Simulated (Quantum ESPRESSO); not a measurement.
The system is LiHg.

```
CELL_PARAMETERS angstrom
3.28700 0.00000 0.00000
0.00000 3.28700 0.00000
0.00000 0.00000 3.28700
ATOMIC_POSITIONS crystal
Hg 0.50000 0.50000 0.50000
Li 0.00000 0.00000 0.00000
```

- Program: Quantum ESPRESSO 7.5
- Task: single point
- Functional: PBE
- Potentials or basis: SSSP 1.3 efficiency PBE
- Cutoff: 816 eV
- Density cutoff: 5987 eV
- k mesh: 8 × 8 × 8
- Occupations: fermi-dirac, width 0.05 eV
- Spin: no spin polarisation

On this cell: pressure 1.8 GPa; largest force zero by symmetry; band gap on the k mesh none (metal or under the smearing width).

The same run follows on a disturbed copy (atoms moved at random, drawn with an rms of 0.05 Å):

```
Hg Li
1.0
     3.28700    0.00000    0.00000
     0.00000    3.28700    0.00000
     0.00000    0.00000    3.28700
Hg Li
1 1
Direct
  0.50996 0.50793 0.51465
  0.98446 0.99855 0.98433
```

Problem. What does the disturbed cell give?

Solution. The energy (extrapolated to zero smearing) moves by +7.8 meV/atom; pressure 2.1 GPa; largest force 0.238 eV/Å; band gap on the k mesh none (metal or under the smearing width).

Forces in eV/Å, atoms in the order of the input:
```
Hg  -0.150 -0.056 -0.176
Li   0.150  0.056  0.176
```

Stress tensor (GPa, compression positive):
```
2.06 0.07 0.23
0.07 2.14 0.09
0.23 0.09 2.03
```

Timing: of two timed runs behind this (PBE single point; inputs of 2 atoms), the shorter took 18 s of wall time and the longer 2.2 min, on one thread of Arm Neoverse V1. Launch command: `OMP_NUM_THREADS=1 pw.x -in pw.in > pw.out`. The hosts were shared with other jobs.
